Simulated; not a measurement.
Geometry optimisation: input, command and trajectory.

```yaml
crystal:
  lattice:
    - [2.566284, -4.870692, 0.0]
    - [2.566284, 4.870692, 0.0]
    - [-1.218346, 0.0, 5.00072]
  atoms:
    - { symbol: Li, position: [0.34694, 0.65306, 0.5] }
    - { symbol: Li, position: [0.65306, 0.34694, 0.5] }
    - { symbol: Nb, position: [0.160951, 0.839049, 0.0] }
    - { symbol: Nb, position: [0.839049, 0.160951, 0.0] }
    - { symbol: O, position: [0.799013, 0.799013, 0.789702] }
    - { symbol: O, position: [0.200987, 0.200987, 0.210298] }
    - { symbol: O, position: [0.037157, 0.442353, 0.762744] }
    - { symbol: O, position: [0.557647, 0.962843, 0.237256] }
    - { symbol: O, position: [0.962843, 0.557647, 0.237256] }
    - { symbol: O, position: [0.442353, 0.037157, 0.762744] }
basis:
  ecutwfc: 500
kpoints:
  mp_grid: { grid: [6, 6, 6] }
hamiltonian:
  xc: r2scan
scf:
  occupations: { method: gaussian, width: 0.02 }
output:
  forces: true
  stress: true
  eigenvalues: true
relax:
  adjacent_minimum: "off"
  f_tol: 0.01
  max_steps: 40
```

```bash
dft run input.yaml --threads 2 --pin off --max-ram 5120MiB --backend cpu --events-out ev --progress --plain --runs-dir out
```

Level of theory: DFT r2SCAN, scalar-relativistic, plane waves, PAW.

Of 8 frames 8 are shown, positions in Å and forces in eV/Å; the SCF threshold varies from step to step.

```xyz
10
Lattice="2.5663 -4.8707 0.0000 2.5663 4.8707 0.0000 -1.2183 0.0000 5.0007" Properties=species:S:1:pos:R:3:forces:R:3 pbc="T T T" step=1 free_energy_over_end_meV_per_atom=24.13
Li    1.9571    1.4910    2.5004    0.0000    0.1159    0.0000
Li    1.9571   -1.4910    2.5004    0.0000   -0.1159    0.0000
Nb    2.5663    3.3028    0.0000    0.0000    1.3186    0.0000
Nb    2.5663   -3.3028    0.0000    0.0000   -1.3186    0.0000
O     3.1389    0.0000    3.9491    0.5279    0.0000    0.8479
O     0.7754    0.0000    1.0516   -0.5279    0.0000   -0.8479
O     0.3013    1.9736    3.8143    0.0032    0.6465    0.7279
O     3.6129    1.9736    1.1865   -0.0032    0.6465   -0.7279
O     3.6129   -1.9736    1.1865   -0.0032   -0.6465   -0.7279
O     0.3013   -1.9736    3.8143    0.0032   -0.6465    0.7279
10
Lattice="2.5663 -4.8707 0.0000 2.5663 4.8707 0.0000 -1.2183 0.0000 5.0007" Properties=species:S:1:pos:R:3:forces:R:3 pbc="T T T" step=2 free_energy_over_end_meV_per_atom=10.96
Li    1.9571    1.5198    2.5004    0.0000    0.2147    0.0000
Li    1.9571   -1.5198    2.5004    0.0000   -0.2147    0.0000
Nb    2.5663    3.3616    0.0000    0.0000   -0.9158    0.0000
Nb    2.5663   -3.3616    0.0000    0.0000    0.9158    0.0000
O     3.1300    0.0000    3.9600    0.2748    0.0000    0.2269
O     0.7842    0.0000    1.0408   -0.2748    0.0000   -0.2269
O     0.3088    2.0231    3.8711   -0.2291   -0.1104   -0.4362
O     3.6054    2.0231    1.1296    0.2291   -0.1104    0.4362
O     3.6054   -2.0231    1.1296    0.2291    0.1104    0.4362
O     0.3088   -2.0231    3.8711   -0.2291    0.1104   -0.4362
10
Lattice="2.5663 -4.8707 0.0000 2.5663 4.8707 0.0000 -1.2183 0.0000 5.0007" Properties=species:S:1:pos:R:3:forces:R:3 pbc="T T T" step=3 free_energy_over_end_meV_per_atom=3.98
Li    1.9571    1.5261    2.5004    0.0000    0.1708    0.0000
Li    1.9571   -1.5261    2.5004    0.0000   -0.1708    0.0000
Nb    2.5663    3.3353    0.0000    0.0000    0.0387    0.0000
Nb    2.5663   -3.3353    0.0000    0.0000   -0.0387    0.0000
O     3.1493    0.0000    3.9782    0.0797    0.0000    0.0698
O     0.7649    0.0000    1.0225   -0.0797    0.0000   -0.0698
O     0.2982    2.0182    3.8489   -0.1075    0.1113   -0.1329
O     3.6160    2.0182    1.1518    0.1075    0.1113    0.1329
O     3.6160   -2.0182    1.1518    0.1075   -0.1113    0.1329
O     0.2982   -2.0182    3.8489   -0.1075   -0.1113   -0.1329
10
Lattice="2.5663 -4.8707 0.0000 2.5663 4.8707 0.0000 -1.2183 0.0000 5.0007" Properties=species:S:1:pos:R:3:forces:R:3 pbc="T T T" step=4 free_energy_over_end_meV_per_atom=1.77
Li    1.9571    1.5620    2.5004    0.0000    0.0913    0.0000
Li    1.9571   -1.5620    2.5004    0.0000   -0.0913    0.0000
Nb    2.5663    3.3323    0.0000    0.0000    0.1761    0.0000
Nb    2.5663   -3.3323    0.0000    0.0000   -0.1761    0.0000
O     3.1558    0.0000    3.9848    0.0174    0.0000    0.0179
O     0.7584    0.0000    1.0160   -0.0174    0.0000   -0.0179
O     0.2880    2.0295    3.8396   -0.0957    0.0899   -0.0430
O     3.6262    2.0295    1.1612    0.0957    0.0899    0.0430
O     3.6262   -2.0295    1.1612    0.0957   -0.0899    0.0430
O     0.2880   -2.0295    3.8396   -0.0957   -0.0899   -0.0430
10
Lattice="2.5663 -4.8707 0.0000 2.5663 4.8707 0.0000 -1.2183 0.0000 5.0007" Properties=species:S:1:pos:R:3:forces:R:3 pbc="T T T" step=5 free_energy_over_end_meV_per_atom=0.18
Li    1.9571    1.5884    2.5004    0.0000    0.0262    0.0000
Li    1.9571   -1.5884    2.5004    0.0000   -0.0262    0.0000
Nb    2.5663    3.3380    0.0000    0.0000   -0.0693    0.0000
Nb    2.5663   -3.3380    0.0000    0.0000    0.0693    0.0000
O     3.1496    0.0000    3.9931    0.0021    0.0000    0.0002
O     0.7646    0.0000    1.0077   -0.0021    0.0000   -0.0002
O     0.2617    2.0581    3.8265   -0.0811   -0.0325    0.0774
O     3.6526    2.0581    1.1742    0.0811   -0.0325   -0.0774
O     3.6526   -2.0581    1.1742    0.0811    0.0325   -0.0774
O     0.2617   -2.0581    3.8265   -0.0811    0.0325    0.0774
10
Lattice="2.5663 -4.8707 0.0000 2.5663 4.8707 0.0000 -1.2183 0.0000 5.0007" Properties=species:S:1:pos:R:3:forces:R:3 pbc="T T T" step=6 free_energy_over_end_meV_per_atom=0.03
Li    1.9571    1.6002    2.5004    0.0000   -0.0106    0.0000
Li    1.9571   -1.6002    2.5004    0.0000    0.0106    0.0000
Nb    2.5663    3.3377    0.0000    0.0000    0.0520    0.0000
Nb    2.5663   -3.3377    0.0000    0.0000   -0.0520    0.0000
O     3.1496    0.0000    3.9944   -0.0002    0.0000   -0.0062
O     0.7646    0.0000    1.0064    0.0002    0.0000    0.0062
O     0.2557    2.0593    3.8287   -0.0175   -0.0236   -0.0148
O     3.6585    2.0593    1.1720    0.0175   -0.0236    0.0148
O     3.6585   -2.0593    1.1720    0.0175    0.0236    0.0148
O     0.2557   -2.0593    3.8287   -0.0175    0.0236   -0.0148
10
Lattice="2.5663 -4.8707 0.0000 2.5663 4.8707 0.0000 -1.2183 0.0000 5.0007" Properties=species:S:1:pos:R:3:forces:R:3 pbc="T T T" step=7 free_energy_over_end_meV_per_atom=0.01
Li    1.9571    1.5990    2.5004    0.0000   -0.0053    0.0000
Li    1.9571   -1.5990    2.5004    0.0000    0.0053    0.0000
Nb    2.5663    3.3387    0.0000    0.0000    0.0215    0.0000
Nb    2.5663   -3.3387    0.0000    0.0000   -0.0215    0.0000
O     3.1494    0.0000    3.9936    0.0010    0.0000    0.0009
O     0.7648    0.0000    1.0071   -0.0010    0.0000   -0.0009
O     0.2544    2.0582    3.8283   -0.0079   -0.0099   -0.0018
O     3.6599    2.0582    1.1724    0.0079   -0.0099    0.0018
O     3.6599   -2.0582    1.1724    0.0079    0.0099    0.0018
O     0.2544   -2.0582    3.8283   -0.0079    0.0099   -0.0018
10
Lattice="2.5663 -4.8707 0.0000 2.5663 4.8707 0.0000 -1.2183 0.0000 5.0007" Properties=species:S:1:pos:R:3:forces:R:3 pbc="T T T" step=8 free_energy_over_end_meV_per_atom=0.00
Li    1.9571    1.5977    2.5004    0.0000    0.0002    0.0000
Li    1.9571   -1.5977    2.5004    0.0000   -0.0002    0.0000
Nb    2.5663    3.3394    0.0000    0.0000    0.0016    0.0000
Nb    2.5663   -3.3394    0.0000    0.0000   -0.0016    0.0000
O     3.1493    0.0000    3.9935   -0.0024    0.0000   -0.0013
O     0.7650    0.0000    1.0072    0.0024    0.0000    0.0013
O     0.2535    2.0573    3.8283    0.0003    0.0004    0.0006
O     3.6608    2.0573    1.1725   -0.0003    0.0004   -0.0006
O     3.6608   -2.0573    1.1725   -0.0003   -0.0004   -0.0006
O     0.2535   -2.0573    3.8283    0.0003   -0.0004    0.0006
```

The run took 2.7 min on 2 threads of Intel(R) Xeon(R) Platinum 8375C CPU @ 2.90GHz (Ice Lake), on a shared host, peak memory 1 GiB.